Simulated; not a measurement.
An 8-atom cell of LaAgSO started from a crystallographic database, relaxed with r2SCAN. The symmetry is P4/nmm (No. 129, tetragonal); conventional cell a = 4.068 Å, c = 9.100 Å, 18.83 Å³ an atom. La has 4 O at 2.38 Å; Ag has 4 S at 2.68 Å; S has 4 Ag at 2.68 Å; O has 4 La at 2.38 Å.

```cif
data_structure
_symmetry_space_group_name_H-M 'P4/nmm:1'
_symmetry_Int_Tables_number 129
_cell_length_a 4.0684
_cell_length_b 4.0684
_cell_length_c 9.1004
_cell_angle_alpha 90.000
_cell_angle_beta 90.000
_cell_angle_gamma 90.000
_cell_volume 150.63
loop_
_atom_site_label
_atom_site_type_symbol
_atom_site_symmetry_multiplicity
_atom_site_Wyckoff_symbol
_atom_site_fract_x
_atom_site_fract_y
_atom_site_fract_z
_atom_site_occupancy
La1 La 2 c 0.50000 0.00000 0.13536 1
Ag1 Ag 2 b 0.00000 0.00000 0.50000 1
S1 S 2 c 0.50000 0.00000 0.69196 1
O1 O 2 a 0.00000 0.00000 0.00000 1
```

The questions ask for values computed with a PAW code on this geometry. No magnetic order and no zero-point or thermal motion.

Given (6×6×4 mesh): The PBE gap is direct at Γ: 1.35 eV.

Problem. What does PBE+SOC give for the gap (6×6×4 mesh)?

Solution. With PBE+SOC the gap is 1.33 eV and direct, at Γ. The gap differs by -0.02 eV from PBE's.

Problem. Estimate the gap with r2SCAN on 6×6×4.

Solution. The r2SCAN gap is direct at Γ: 1.77 eV. The gap differs by +0.42 eV from PBE's.

Problem. Estimate the gap with HSE06 on 4×4×2.

Solution. HSE06 gives a direct gap of 2.38 eV at Γ. The gap differs by +1.03 eV from PBE's.

Problem. How strongly does the crystal screen a field with clamped ions (r2SCAN)?

Solution. The clamped-ion dielectric constant comes out as 6.37 along x and y, 5.98 along z. Born charges, averaged over directions: La +4.59, Ag +1.02, S -2.43, O -3.19 e.

Only the levels marked +SOC include spin-orbit coupling.

The meshes of the hybrids are coarse, so their gaps aren't converged to the digits shown.

Cost: 7 timed runs behind this (inputs of 8 atoms) took 11 s to 2.9 min of wall time each (median 32 s), on 2 threads of AMD EPYC 7R13 (Zen 3), plus one NVIDIA H100 GPU for 2 of the runs. For example: PBE band structure, 11 s on 2 threads; r2SCAN single point, 14 s on 2 threads; PBE relaxation, 32 s on 2 threads; r2SCAN relaxation, 66 s on 2 threads; HSE06 single point, 98 s on one NVIDIA H100 GPU, with 2 threads. Each time covers all that its run computed. The hosts were shared with other jobs. The program was a development build.
